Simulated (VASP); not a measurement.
Runs of VASP 6.6.1 on Cs2InAgCl6. The structure is cubic, space group Fm-3m (No. 225). Conventional cell: a = 10.469 Å, b = 10.469 Å, c = 10.469 Å, α = 90.00°, β = 90.00°, γ = 90.00°. Around Cs (site symmetry -43m) lie 12 Cl at 3.70 Å. Around In (site symmetry m-3m) lie 6 Cl at 2.51 Å. Around Ag (site symmetry m-3m) lie 6 Cl at 2.72 Å. Around Cl (site symmetry 4mm) lie 1 In at 2.51 Å and 1 Ag at 2.72 Å. 

```csv
cell,target pressure,gap on the mesh (eV),pressure (GPa),largest force (eV/Å)
relaxed to 2 GPa,2 GPa,0.62,2.0,0.01
relaxed to 10 GPa,10 GPa,0.63,10.0,-
relaxed to 5 GPa,5 GPa,0.62,5.0,0.01
relaxed to 20 GPa,20 GPa,(a),20.0,-
relaxed,-,0.64,0.0,-
```

Alike in all rows: task relaxation of cell and atoms; level LDA; potentials or basis VASP PAW LDA potentials, release 64 (Cs_sv, In_d, Ag, Cl); no spin polarisation; k mesh 4 × 4 × 4; cutoff (eV) 600; smearing fermi-dirac 0.05 eV.

Problem. Estimate the missing entries.

Solution. (a) 0.66.

Caveats: spin-orbit coupling is left out, which moves the levels of the heavy elements; the cell is relaxed towards a set pressure, so the enthalpy falls and the energy may rise (some runs).

A k mesh can miss the band edges, and the runs leave out spin-orbit coupling on Ag, Cs, In.

Time and hardware: 5 timed runs behind this (LDA cell relaxation; inputs of 10 atoms) needed 8.4 to 17 min of wall time each (median 12 min), on one MPI rank of Intel Xeon Platinum 8559C (Emerald Rapids). Launch command: `mpirun -np 1 vasp_std > vasp.out`. The hosts were shared, so the times are rough.
